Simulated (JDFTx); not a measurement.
A run of JDFTx 1.7.0 (patched build):

Contents of bands.in:

```
lattice \
    0.0000000000     2.9258500000     2.9258500000 \
    2.9258500000     0.0000000000     2.9258500000 \
    2.9258500000     2.9258500000     0.0000000000
latt-scale 1.889726124626 1.889726124626 1.889726124626
coords-type Lattice
ion Hg     0.0000000000     0.0000000000     0.0000000000 1
ion S      0.7500000000     0.7500000000     0.7500000000 1

ion-species pseudo/Hg.upf
ion-species pseudo/S.upf
elec-cutoff 33 264
elec-ex-corr gga-PBE
elec-smearing Fermi 0.0018374661
elec-n-bands 19
electronic-minimize nIterations 30 energyDiffThreshold 1e-06
davidson-band-ratio 1.3
forces-output-coords Cartesian
include path.kpoints
symmetries none
fix-electron-density run.$VAR

dump-name bands.$VAR
dump End Ecomponents EigStats BandEigs Kpoints Forces
```

File path.kpoints:

```
kpoint +0.0000000000 +0.0000000000 +0.0000000000 0.020000000000
kpoint +0.0714285714 +0.0000000000 +0.0714285714 0.020000000000
kpoint +0.1428571429 +0.0000000000 +0.1428571429 0.020000000000
kpoint +0.2142857143 +0.0000000000 +0.2142857143 0.020000000000
kpoint +0.2857142857 +0.0000000000 +0.2857142857 0.020000000000
kpoint +0.3571428571 +0.0000000000 +0.3571428571 0.020000000000
kpoint +0.4285714286 +0.0000000000 +0.4285714286 0.020000000000
kpoint +0.5000000000 +0.0000000000 +0.5000000000 0.020000000000
kpoint +0.5000000000 +0.0833333333 +0.5833333333 0.020000000000
kpoint +0.5000000000 +0.1666666667 +0.6666666667 0.020000000000
kpoint +0.5000000000 +0.2500000000 +0.7500000000 0.020000000000
kpoint +0.4375000000 +0.3125000000 +0.7500000000 0.020000000000
kpoint +0.3750000000 +0.3750000000 +0.7500000000 0.020000000000
kpoint +0.3281250000 +0.3281250000 +0.6562500000 0.020000000000
kpoint +0.2812500000 +0.2812500000 +0.5625000000 0.020000000000
kpoint +0.2343750000 +0.2343750000 +0.4687500000 0.020000000000
kpoint +0.1875000000 +0.1875000000 +0.3750000000 0.020000000000
kpoint +0.1406250000 +0.1406250000 +0.2812500000 0.020000000000
kpoint +0.0937500000 +0.0937500000 +0.1875000000 0.020000000000
kpoint +0.0468750000 +0.0468750000 +0.0937500000 0.020000000000
kpoint +0.0000000000 +0.0000000000 +0.0000000000 0.020000000000
kpoint +0.0833333333 +0.0833333333 +0.0833333333 0.020000000000
kpoint +0.1666666667 +0.1666666667 +0.1666666667 0.020000000000
kpoint +0.2500000000 +0.2500000000 +0.2500000000 0.020000000000
kpoint +0.3333333333 +0.3333333333 +0.3333333333 0.020000000000
kpoint +0.4166666667 +0.4166666667 +0.4166666667 0.020000000000
kpoint +0.5000000000 +0.5000000000 +0.5000000000 0.020000000000
kpoint +0.5250000000 +0.4500000000 +0.5250000000 0.020000000000
kpoint +0.5500000000 +0.4000000000 +0.5500000000 0.020000000000
kpoint +0.5750000000 +0.3500000000 +0.5750000000 0.020000000000
kpoint +0.6000000000 +0.3000000000 +0.6000000000 0.020000000000
kpoint +0.6250000000 +0.2500000000 +0.6250000000 0.020000000000
kpoint +0.5625000000 +0.2500000000 +0.6875000000 0.020000000000
kpoint +0.5000000000 +0.2500000000 +0.7500000000 0.020000000000
kpoint +0.5000000000 +0.2916666667 +0.7083333333 0.020000000000
kpoint +0.5000000000 +0.3333333333 +0.6666666667 0.020000000000
kpoint +0.5000000000 +0.3750000000 +0.6250000000 0.020000000000
kpoint +0.5000000000 +0.4166666667 +0.5833333333 0.020000000000
kpoint +0.5000000000 +0.4583333333 +0.5416666667 0.020000000000
kpoint +0.5000000000 +0.5000000000 +0.5000000000 0.020000000000
kpoint +0.4791666667 +0.4791666667 +0.5416666667 0.020000000000
kpoint +0.4583333333 +0.4583333333 +0.5833333333 0.020000000000
kpoint +0.4375000000 +0.4375000000 +0.6250000000 0.020000000000
kpoint +0.4166666667 +0.4166666667 +0.6666666667 0.020000000000
kpoint +0.3958333333 +0.3958333333 +0.7083333333 0.020000000000
kpoint +0.3750000000 +0.3750000000 +0.7500000000 0.020000000000
kpoint +0.6250000000 +0.2500000000 +0.6250000000 0.020000000000
kpoint +0.5833333333 +0.1666666667 +0.5833333333 0.020000000000
kpoint +0.5416666667 +0.0833333333 +0.5416666667 0.020000000000
kpoint +0.5000000000 +0.0000000000 +0.5000000000 0.020000000000
```

Potentials or basis: PseudoDojo-SR-PBE-0.5-standard.

The run is started by

```sh
$ jdftx -c 1 -i bands.in -o bands.out
```

Hardware: 1 thread of Arm Neoverse V2, on a shared host.

Question: How long does it take, and how much memory?

Answer: It took 44 s on 1 thread of Arm Neoverse V2, on a shared host, peak memory 0.11 GiB. Counts: scf iterations 0, bands 19, plane waves 3064.
